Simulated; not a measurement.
Input and command of a plane-wave DFT calculation:

```yaml
crystal:
  lattice:
    - [-2.8350240949, 2.9831398996, 1.6840735126]
    - [2.8350240949, -2.9831398996, 1.6840735126]
    - [2.8350240949, 2.9831398996, -1.6840735126]
  atoms:
    - { symbol: In, position: [0.597661, 0.097661, 0.5] }
    - { symbol: Sb, position: [0.151513, 0.151513, 0.0] }
basis:
  ecutwfc: 420
kpoints:
  mp_grid: { grid: [10, 10, 10] }
hamiltonian:
  xc: pbesol
scf:
  occupations: { method: gaussian, width: 0.15 }
output:
  forces: true
  stress: true
  eigenvalues: true
```

```bash
dft run input.yaml --threads 1 --pin off --max-ram 2560MiB --backend cpu --events-out ev --progress --plain --runs-dir out
```

Processor: Intel(R) Xeon(R) Processor @ 2.50GHz (Skylake/Cascade Lake), 1 thread, on a host shared with other jobs.

Estimate time, memory and problem size.

About 26 s on 1 thread of Intel(R) Xeon(R) Processor @ 2.50GHz (Skylake/Cascade Lake), with other jobs on the host, peak memory 0.5 GiB. It solves 18 bands at 171 k points (the mesh reduced by the symmetry that the task leaves, which can be less than the crystal's) with about 1117 plane waves, in 7 SCF iterations.
